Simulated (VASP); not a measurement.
A run of VASP 6.6.1:

INCAR

```
PREC = Accurate
ENCUT = 520
EDIFF = 1E-7
ISMEAR = 0
SIGMA = 0.05
LREAL = False
LASPH = True
NELM = 80
ALGO = Fast
ISIF = 2
LWAVE = False
LCHARG = False
GGA = PS
LOPTICS = True
NBANDS = 33
NEDOS = 1000
CSHIFT = 0.1
```

KPOINTS

```
regular mesh
0
Gamma
  7 7 7
```

POSCAR

```
HgTe
1.0
    0.0000000000      3.1800000000      3.1800000000
    3.1800000000      0.0000000000      3.1800000000
    3.1800000000      3.1800000000      0.0000000000
Hg Te
1 1
Direct
    0.0024080000      0.0343410000     -0.0009480000
    0.5413730000      0.4832000000      0.5117430000
```

Potentials or basis: VASP PAW PBE potentials, release 64 (Hg, Te).

Run with:

```console
$ cat potpaw_PBE.64/Hg/POTCAR potpaw_PBE.64/Te/POTCAR > POTCAR
$ mpirun -np 1 vasp_std > vasp.out
```

Hardware: 1 thread of AMD EPYC 9R45 (Zen 5) (shared host).

Q: Estimate the wall time of this run.

A: Run time: 3.6 min on 1 thread of AMD EPYC 9R45 (Zen 5), on a shared host, peak memory 0.66 GiB. Counts: scf iterations 13, k points 172.
